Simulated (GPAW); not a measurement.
## Al3Pd2: equation of state with LDA

Crystal: Al3Pd2.

```
Pd Al
1.0
     4.21215    0.00000    0.00000
    -2.10608    3.64783    0.00000
     0.00000    0.00000    5.17238
Pd Al
2 3
Direct
  0.66667 0.33333 0.84313
  0.33333 0.66667 0.15687
  0.66667 0.33333 0.35507
  0.33333 0.66667 0.64493
  0.00000 0.00000 0.00000
```

The cell comes from a database or a generator and needn't be the stable form of this composition.

| Quantity | Value |
| --- | --- |
| Program | GPAW 26.7.0 |
| Task | equation of state |
| Functional | LDA |
| Potentials or basis | the program's PAW data sets (release 1.2.1) made for this functional |
| Cutoff | 600 eV |
| Basis | pw |
| k mesh | 6 × 6 × 4 |
| Occupations | fermi-dirac, width 0.05 eV |
| Spin | no spin polarisation |
| Maxiter | 150 |
| Eos scales | [0.94, 0.96, 0.98, 1.0, 1.02, 1.04, 1.06] |

| Quantity | Value |
| --- | --- |
| Equilibrium volume | 15.43 Å³/atom |
| Bulk modulus at fixed shape and positions | 150 GPa |
| Pressure derivative of the bulk modulus | 4.7 |

Energy against volume, from the lowest point:
```tsv
volume (Å³/atom)	energy (meV/atom)
14.941	7.08
15.259	0.29
15.577	0.00
15.895	5.51
16.213	16.20
16.531	31.48
16.849	50.84
```

Run time: 6.2 min on 1 thread of Arm Neoverse V1 (shared host), peak memory 0.42 GiB.

Caveat: the cell was scaled at fixed shape and fractional positions, which overstates the stiffness of a crystal with free parameters, most of all of layers and chains.
